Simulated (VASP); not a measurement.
## TmBi under changes of volume

One of the cells (30.980 Å³/atom); the others are scaled copies at fixed shape and fractional positions:

```xyz
2
Lattice="0.0000 3.1407 3.1407 3.1407 0.0000 3.1407 3.1407 3.1407 0.0000" Properties=species:S:1:pos:R:3 pbc="T T T"
Bi    0.0000    0.0000    0.0000
Tm    3.1407    3.1407    3.1407
```

The cell comes from a database or a generator and needn't be the stable form of this composition.

```yaml
Program: VASP 6.6.1
Functional: PBE
Potentials_or_basis: VASP PAW PBE potentials, release 64 (Bi_d, Tm)
Cutoff: 520 eV
k_mesh: 7 × 7 × 7
Occupations: fermi-dirac, width 0.05 eV
Spin: collinear spin, ferromagnetic start
Starting_moments: "[0.0, 2.0] μB"
```

```csv
volume (Å³/atom),energy over the lowest point (meV/atom),pressure (GPa)
28.550,82.08,7.2
29.158,57.34,5.9
29.765,?,?
30.980,11.42,2.4
31.587,4.04,1.3
32.195,0.00,0.6
```

Task: What does the run at 29.765 Å³/atom give?

Result: Energy over the lowest point 37.68 meV/atom; pressure 4.6 GPa.

Worked out: A Birch-Murnaghan fit of order 3 (a polynomial in V^(-2/3)) to the other rows has its minimum at 32.72 Å³/atom, just outside them, with B0 = V·E''(V) = 39 GPa and B' = 4.4. It gives 37.66 meV/atom at 29.765 Å³/atom, against the run's 37.68, and -dE/dV = 4.6 GPa, against 4.6.

Energies are extrapolated to zero smearing.

Caveats: the magnetic or orbital state may not be the lowest; without U or exact exchange the f levels are misplaced, which can close gaps and shift moments and volumes.

Timing: 6 timed runs behind this (PBE equation of state; inputs of 2 atoms) took 2.8 to 4 min of wall time each (median 3.4 min), on one MPI rank of Intel Xeon Platinum 8488C (Sapphire Rapids). Launch command: `mpirun -np 1 vasp_std > vasp.out`. The hosts were shared with other jobs, which can slow a run.
